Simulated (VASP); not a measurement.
Crystal: LiHg.

```xyz
2
Lattice="3.2870 0.0000 0.0000 0.0000 3.2870 0.0000 0.0000 0.0000 3.2870" Properties=species:S:1:pos:R:3 pbc="T T T"
Hg    1.6435    1.6435    1.6435
Li    0.0000    0.0000    0.0000
```

| Quantity | Value |
| --- | --- |
| Program | VASP 6.6.1 |
| Task | relaxation of cell and atoms |
| Functional | optB88-vdW |
| Potentials or basis | VASP PAW PBE potentials, release 64 (Hg, Li_sv) |
| Cutoff | 600 eV |
| k mesh | 8 × 8 × 8 |
| Occupations | fermi-dirac, width 0.05 eV |
| Spin | no spin polarisation |

At the start: pressure 1.8 GPa; volume 17.76 Å³/atom.

Question: How do energy, volume and symmetry change on relaxing?

Answer: Over 3 steps the energy falls by 4.6 meV/atom and the volume is 18.59 Å³/atom (+4.7 %); space group Pm-3m (No. 221, to 0.05 Å).

Step by step:
```tsv
step	energy change (eV)	largest force (eV/Å)	pressure (GPa)	volume (Å³)
1	0.0000	0.0000	1.78	35.51
2	-0.0078	0.0000	0.66	36.54
3	-0.0091	0.0000	0.04	37.18
```

Final structure:
```yaml
crystal:
  lattice:
    - [3.33758, 0.00000, 0.00000]
    - [0.00000, 3.33758, 0.00000]
    - [0.00000, 0.00000, 3.33758]
  atoms:
    - { symbol: Hg, position: [0.50000, 0.50000, 0.50000] }
    - { symbol: Li, position: [0.00000, 0.00000, 0.00000] }
```

Caveat: the cutoff is under 1.25 times the usual one of these potentials, so pressure, stress and relaxed cells hold a basis-set (Pulay) error; the PAW data sets were made with another functional, which shifts forces and pressure a little.

Timing: the optB88-vdW cell relaxation behind this (2 atoms in its input) took 2.7 min (wall time) on one MPI rank of Intel Xeon Platinum 8375C (Ice Lake). The command was `mpirun -np 1 vasp_std > vasp.out`. The host was shared with other jobs.
